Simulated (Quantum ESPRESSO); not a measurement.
A run of Quantum ESPRESSO 7.5:

Contents of run.py:

```python
import numpy as np
from ase.calculators.espresso import Espresso, EspressoProfile
import spglib
from ase import Atoms
from ase.io import read

atoms = read('CaPd.cif')
cell, pos, num = spglib.standardize_cell((atoms.cell[:], atoms.get_scaled_positions(), atoms.numbers), to_primitive=True, symprec=1e-4)
atoms = Atoms(numbers=num, cell=cell, scaled_positions=pos, pbc=True)

input_data = {
    'control': {'calculation': 'scf', 'prefix': 'pwscf', 'outdir': './tmp', 'tprnfor': True, 'tstress': True, 'disk_io': 'nowf'},
    'system': {'ecutwfc': 60.0, 'ecutrho': 440.0, 'nbnd': 21, 'occupations': 'smearing', 'smearing': 'fd', 'degauss': 0.00367493},
    'electrons': {'conv_thr': 4e-10, 'electron_maxstep': 120, 'mixing_beta': 0.5},
}
pseudopotentials = {'Pd': 'Pd_ONCV_PBE-1.0.oncvpsp.upf', 'Ca': 'Ca_pbe_v1.uspp.F.UPF'}
profile = EspressoProfile(command='pw.x', pseudo_dir='pseudo')
dft = Espresso(profile=profile, input_data=input_data, pseudopotentials=pseudopotentials, kpts=(8, 8, 8), koffset=(0, 0, 0))
atoms.calc = dft

print(f'energy {atoms.get_potential_energy():.8f} eV')
print('forces (eV/A)')
print(np.round(atoms.get_forces(), 6))
print('stress (eV/A^3, Voigt)')
print(np.round(atoms.get_stress(), 8))
print(f'Fermi level {dft.get_fermi_level():.4f} eV')
```

File CaPd.cif:

```cif
data_CaPd
_cell_length_a 3.50568548
_cell_length_b 3.50568548
_cell_length_c 3.50568548
_cell_angle_alpha 90.00000000
_cell_angle_beta 90.00000000
_cell_angle_gamma 90.00000000
_space_group_name_H-M_alt 'Pm-3m'
_space_group_name_Hall '-P 4 2 3'
_space_group_IT_number 221
loop_
_space_group_symop_operation_xyz
'x,y,z'
'-x,-y,-z'
'-y,x,z'
'y,-x,-z'
'-x,-y,z'
'x,y,-z'
'y,-x,z'
'-y,x,-z'
'x,-y,-z'
'-x,y,z'
'-y,-x,-z'
'y,x,z'
'-x,y,-z'
'x,-y,z'
'y,x,-z'
'-y,-x,z'
'z,x,y'
'-z,-x,-y'
'z,-y,x'
'-z,y,-x'
'z,-x,-y'
'-z,x,y'
'z,y,-x'
'-z,-y,x'
'-z,x,-y'
'z,-x,y'
'-z,-y,-x'
'z,y,x'
'-z,-x,y'
'z,x,-y'
'-z,y,x'
'z,-y,-x'
'y,z,x'
'-y,-z,-x'
'x,z,-y'
'-x,-z,y'
'-y,z,-x'
'y,-z,x'
'-x,z,y'
'x,-z,-y'
'-y,-z,x'
'y,z,-x'
'-x,-z,-y'
'x,z,y'
'y,-z,-x'
'-y,z,x'
'x,-z,y'
'-x,z,-y'
loop_
_atom_site_label
_atom_site_type_symbol
_atom_site_symmetry_multiplicity
_atom_site_Wyckoff_symbol
_atom_site_fract_x
_atom_site_fract_y
_atom_site_fract_z
_atom_site_occupancy
Pd1 Pd 1 b 0.5000000000 0.5000000000 0.5000000000 1
Ca1 Ca 1 a 0.0000000000 0.0000000000 0.0000000000 1
```

Potentials or basis: SSSP 1.3 efficiency PBE.

Launch:

```console
$ OMP_NUM_THREADS=1 python run.py
```

Hardware: 1 thread of Arm Neoverse V1, with other jobs on the host.

Task: How long does it take, and how much memory?

Result: It took 30 s on 1 thread of Arm Neoverse V1, with other jobs on the host, peak memory 0.21 GiB. Counts: scf iterations 10, bands 21, k points 35, g dense 45385.
